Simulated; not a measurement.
# Sb: equation of state with r2SCAN0

Crystal: Sb.

```
Sb
1.0
     3.16000    0.00000    0.00000
     0.00000    3.16000    0.00000
     0.00000    0.00000    3.16000
Sb
1
Direct
  0.00000 0.00000 0.00000
```

This isn't the form of Sb at room conditions, which is rhombohedral.

```json
{
 "Program": "unnamed code",
 "Task": "equation of state",
 "Functional": "r2SCAN0",
 "Potentials or basis": "built-in PAW",
 "Cutoff": "500 eV",
 "Density cutoff": "2000 eV",
 "k mesh": "4 × 4 × 4",
 "Occupations": "fermi-dirac, width 0.05 eV",
 "Spin": "no spin polarisation"
}
```

```json
{
  "Equilibrium volume": "28.14 Å³/atom (rough: see the caveat)",
  "Bulk modulus": "71 GPa (rough)"
}
```

Energy against volume, from the lowest point:
```csv
volume (Å³/atom),energy (meV/atom)
29.661,0.00
30.292,15.16
30.923,34.31
31.554,56.95
32.186,82.66
32.817,111.02
33.448,141.69
```

All runs of the series together: 90 s on 2 threads of Intel(R) Xeon(R) Processor @ 2.70GHz, with other jobs on the host.

Caveat: the k mesh is coarse (spacing up to 0.50 Å⁻¹), so the values aren't converged, least of all with exact exchange; the minimum lies near or beyond the end of the volumes run; the PAW data sets were made with another functional, which shifts forces and pressure a little. The run has no spin-orbit coupling, so splittings on Sb are missing.
